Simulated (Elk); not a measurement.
Volume dependence in AgCl by APW+lo

```
Ag Cl
1.0
     3.92688    0.00000    0.00000
     0.00000    4.00305    0.00000
    -0.54915    0.00000    5.57242
Ag Cl
2 2
Direct
  0.18402 0.25000 0.21808
  0.81598 0.75000 0.78192
  0.70766 0.75000 0.26256
  0.29234 0.25000 0.73744
```

Atom numbers follow the list: Ag1, Ag2, Cl3, Cl4.

Structure from Materials Project entry mp-570687 (possibly hypothetical), not relaxed further.

Level of theory: Elk 11.2.3 with local patches, DFT, PBE, all-electron APW+lo, Dirac cores, scalar-relativistic bands.

The runs use a Γ-centred 6×6×5 k mesh, Fermi–Dirac smearing of 0.0136 eV, R·Kmax = 8 on the mean sphere radius, lmax = 10, no spin polarisation; local orbitals for empty d or f shells were added to the species files; no run of a second program bears this one out, and levels, gaps and moments can depend on Elk's basis and start.

Sphere radii are held at Ag 2.60, Cl 2.20 bohr in all runs.

```csv
run,gap on the k mesh (eV),sphere charge Ag1 (e),Vzz Ag1 (10²¹ V/m²),sphere charge Cl3 (e),Vzz Cl3 (10²¹ V/m²)
V/V(cell) = 0.94,0.83,45.799,1.79,15.648,-2.87
V/V(cell) = 0.96,0.84,45.782,1.75,15.640,-2.85
V/V(cell) = 0.98,0.84,45.766,1.70,15.633,-2.83
V/V(cell) = 0.99,0.84,45.759,1.68,15.630,-2.82
V/V(cell) = 1,0.85,45.751,1.66,15.626,-2.81
V/V(cell) = 1.01,0.85,45.745,1.64,15.623,-2.80
V/V(cell) = 1.02,0.86,45.738,1.62,15.620,-2.79
V/V(cell) = 1.04,0.87,45.726,1.59,15.615,-2.77
V/V(cell) = 1.06,0.88,45.714,1.55,15.610,-2.76
```

Time and hardware: 9 timed runs behind this (inputs of 4 atoms) took 78 s to 4 min of wall time each (median 2 min), on one thread of various AMD EPYC, Arm Neoverse and Intel Xeon processors. Launch command: `OMP_NUM_THREADS=1 elk`. The hosts were shared with other jobs.
